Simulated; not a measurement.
The system is NiTe2 (Melonite).

```
CELL_PARAMETERS angstrom
3.86100 0.00000 0.00000
-1.93050 3.34372 0.00000
0.00000 0.00000 5.29700
ATOMIC_POSITIONS crystal
Te 0.66667 0.33333 0.75000
Te 0.33333 0.66667 0.25000
Ni 0.00000 0.00000 0.00000
```

Program: an electronic-structure code. Alike in all runs: task band structure; potentials or basis built-in PAW; cell as given; smearing fermi-dirac 0.05 eV.

Problem. Order these runs on this cell by their pressure, lowest first.
A. level PBEsol+U; spin collinear, ferromagnetic start; U Ni d U = 1 eV; k mesh 8 × 8 × 5; cutoff (eV) 420; hubbard projectors ortho-atomic (the default); double counting fll (the default)
B. level r2SCAN+U; spin collinear, ferromagnetic start; U Ni d U = 5 eV; k mesh 8 × 8 × 5; cutoff (eV) 500; hubbard projectors ortho-atomic (the default); double counting fll (the default)
C. level LDA; spin non-collinear, ferromagnetic start, SOC; k mesh 6 × 6 × 4; cutoff (eV) 420
D. level BLYP; spin collinear, ferromagnetic start; k mesh 8 × 8 × 5; cutoff (eV) 420
E. level r2SCAN; spin collinear, ferromagnetic start; k mesh 8 × 8 × 5; cutoff (eV) 500

Solution. C (-5.2 GPa), A (-3.2 GPa), E (0.1 GPa), B (2.8 GPa), D (7.1 GPa).

Caveats: the PAW data sets come from PBE, with cores solved anew for the run's functional, which leaves a small shift of forces and pressure; the magnetic or orbital state may not be the lowest (some runs); the U is typed as a test and isn't derived for this compound (some runs); a cell with one magnetic atom can't hold antiferromagnetic order, which such compounds often take (some runs); the potentials were made for another functional, which shifts forces and pressure (some runs).

Not every run made on this cell is shown here.

Wall time of the runs with 3 atoms in the input: BLYP band structure, 5.7 s; PBEsol+U band structure, 21 s; r2SCAN band structure, 36 s; r2SCAN+U band structure, 38 s; LDA band structure with spin-orbit coupling, 59 s. They ran on 2 threads of various AMD EPYC, Arm Neoverse and Intel Xeon processors. The times give a sense of scale, and aren't a controlled comparison. The hosts were shared with other jobs. The program was a development build.
